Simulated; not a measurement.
NbAl3, 4 atoms in the cell. Symmetry: I4/mmm, No. 139, tetragonal system. Conventional cell: a = 3.834 Å, b = 3.834 Å, c = 8.585 Å, α = 90.00°, β = 90.00°, γ = 90.00°. Nb (site symmetry 4/mmm) has 12 Al at 2.71 to 2.88 Å as nearest neighbours. Al (site symmetry -4m2) is surrounded by 8 Al at 2.71 to 2.88 Å and 4 Nb at 2.88 Å. Al (site symmetry 4/mmm) is surrounded by 4 Nb at 2.71 Å and 8 Al at 2.88 Å. The cell comes from a database or a generator and needn't be the stable form of this composition.

```yaml
Program: an electronic-structure code
Task: single point
Functional: PBE
Potentials_or_basis: built-in PAW
Cutoff: "420 eV (not typed: the program's choice for these potentials)"
k_mesh: 10 × 10 × 10
Occupations: fermi-dirac, width 0.05 eV
Spin: no spin polarisation
```

Potentials or basis: built-in PAW.

Run with:

```bash
$ dft run input.yaml --threads 2 --pin off --max-ram 5120MiB --backend cpu --events-out ev --progress --plain --runs-dir out
```

Hardware: 2 threads of Intel(R) Xeon(R) Platinum 8375C CPU @ 2.90GHz (Ice Lake) (shared host).

How long does it take, and how much memory?

It took 2.5 s on 2 threads of Intel(R) Xeon(R) Platinum 8375C CPU @ 2.90GHz (Ice Lake), with other jobs on the host, peak memory 0.42 GiB. Counts: scf iterations 6, plane waves 1219, k points 102, bands 15.
